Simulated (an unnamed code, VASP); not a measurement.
# Fe3Ge in VASP and in the unnamed code

Contents of INCAR:

```
ALGO = Normal
EDIFF = 1E-6
ENCUT = 520
GGA = PS
ISIF = 2
ISMEAR = -1
ISPIN = 2
LASPH = True
LCHARG = False
LMAXMIX = 4
LORBIT = 11
LREAL = False
LWAVE = False
MAGMOM = 0 3 3 3
NBANDS = 31
NELM = 150
PREC = Accurate
SIGMA = 0.05
```

File KPOINTS:

```
k-points
0
Gamma
  7 7 7
```

File POSCAR:

```
Fe3Ge
1.0
    3.6605005200      0.0000000000      0.0000000000
    0.0000000000      3.6605005200      0.0000000000
    0.0000000000      0.0000000000      3.6605005200
Ge Fe
1 3
Direct
    0.0000000000      0.0000000000      0.0000000000
    0.5000000000      0.0000000000      0.5000000000
    0.5000000000      0.5000000000      0.0000000000
    0.0000000000      0.5000000000      0.5000000000
```

The input input.yaml:

```yaml
crystal:
  lattice:
    - [3.66050052, 0.0, 0.0]
    - [0.0, 3.66050052, 0.0]
    - [0.0, 0.0, 3.66050052]
  atoms:
    - { symbol: Ge, position: [0.0, 0.0, 0.0] }
    - { symbol: Fe, position: [0.5, 0.0, 0.5], spin: 3.0 }
    - { symbol: Fe, position: [0.5, 0.5, 0.0], spin: 3.0 }
    - { symbol: Fe, position: [0.0, 0.5, 0.5], spin: 3.0 }
kpoints:
  mp_grid: { grid: [7, 7, 7] }
scf:
  occupations: { method: fermi_dirac, width: 0.05 }
hamiltonian:
  xc: pbesol
  pseudopotentials: { kind: all_electron, lapw: { basis_error: 0.001 } }
magnetization:
  spin_polarized: true
output:
  forces: true
  stress: true
  eigenvalues: true
```

Alike in both runs: task single point; functional PBEsol; k mesh 7 × 7 × 7; occupations fermi-dirac, width 0.05 eV; collinear spin.

|  | VASP | unnamed code |
| --- | --- | --- |
| version | VASP 6.6.1 | unnamed code |
| potentials or method | VASP PAW PBE potentials, release 64 (Ge_d, Fe) | all-electron LAPW, scalar-relativistic |
| plane-wave cutoff (eV) | 520 | see its input |

|  | VASP | unnamed code | unnamed code less VASP |
| --- | --- | --- | --- |
| gap on the k mesh at the Fermi level (eV) | none | none | - |
| pressure (GPa) | -11.4 | -11.6 | -0.21 |
| net moment per atom (μB) | 1.60 | 1.60 | 0.000 |
| size of the moment on the site where the two differ most (μB) | 2.18 | 2.22 | +0.036 |

Site moments also hang on the region over which each program counts them. A gap of «none» marks a metal or a gap that the smearing closes. The unnamed code ran all-electron here, so the differences hold the error of VASP's frozen core and of both bases.

Caveats: the PAW data sets were made with another functional, which shifts forces and pressure a little (VASP).

Time and hardware:

- unnamed code: 11 s of wall time on 4 threads of an Arm Neoverse V2, started by `dft run input.yaml --threads 4 --pin off --max-ram 12288MiB --backend cpu --events-out ev --progress --plain --runs-dir out`.

Each time is that of a single run on a shared host, so it is rough. A run may also have computed things that aren't shown. The unnamed code was a development build. These times show the scale of the cost.
